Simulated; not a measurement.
YN, 2 atoms in the cell. It takes space group F-43m (No. 216, cubic). The conventional cell has a = 5.296 Å, b = 5.296 Å, c = 5.296 Å, α = 90.00°, β = 90.00°, γ = 90.00°. Around Y (site symmetry -43m) lie 4 N at 2.29 Å. N (site symmetry -43m) is surrounded by 4 Y at 2.29 Å. The cell comes from a database or a generator and needn't be the stable form of this composition.

- Program: an electronic-structure code
- Task: single point
- Functional: PBE
- Potentials or basis: all-electron LAPW, scalar-relativistic
- Cutoff: 274 eV (chosen from the basis error)
- Basis error allowed: 0.001 eV/atom
- k mesh: 9 × 9 × 9
- Occupations: fermi-dirac, width 0.05 eV
- Spin: no spin polarisation

Potentials or basis: all-electron LAPW, scalar-relativistic.

Command:

```bash
$ dft run input.yaml --threads 1 --pin off --max-ram 3072MiB --backend cpu --events-out ev --progress --plain --runs-dir out
```

Hardware: 1 thread of Arm Neoverse V2 (shared host).

Question: Estimate the wall time of this run.

Answer: Run time: 15 s on 1 thread of Arm Neoverse V2, on a shared host, peak memory 0.26 GiB. Counts: scf iterations 9, plane waves 387, k points 35, bands 22.
